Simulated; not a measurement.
**TaRu: the effect of functional**

Crystal: TaRu.

```
Ta Ru
1.0
     3.22894    0.00000    0.00000
     0.00000    3.22894    0.00000
     0.00000    0.00000    3.22894
Ta Ru
1 1
Direct
  0.50000 0.50000 0.50000
  0.00000 0.00000 0.00000
```

The cell isn't the ideal one: volume scaled by 1.04.

Alike in all runs:

```yaml
Program: an electronic-structure code
Task: single point
Potentials_or_basis: all-electron LAPW, scalar-relativistic
Cutoff: 262 eV (chosen from the basis error)
Basis_error_allowed: 0.001 eV/atom
k_mesh: 8 × 8 × 8
Occupations: fermi-dirac, width 0.05 eV
Spin: no spin polarisation
```

Q: One run gave: pressure -15.7 GPa. Which functional did it use?
A. LDA
B. PBEsol
C. r2SCAN

A: C.

| functional | pressure (GPa) |
| --- | --- |
| LDA | -23.3 |
| PBEsol | -18.6 |
| r2SCAN | -15.7 |

Timing: 3 timed runs behind this (inputs of 2 atoms) needed 16 to 23 s of wall time each, on one thread of Intel Xeon at 2.7 GHz. The hosts were shared, and the program was a development build.
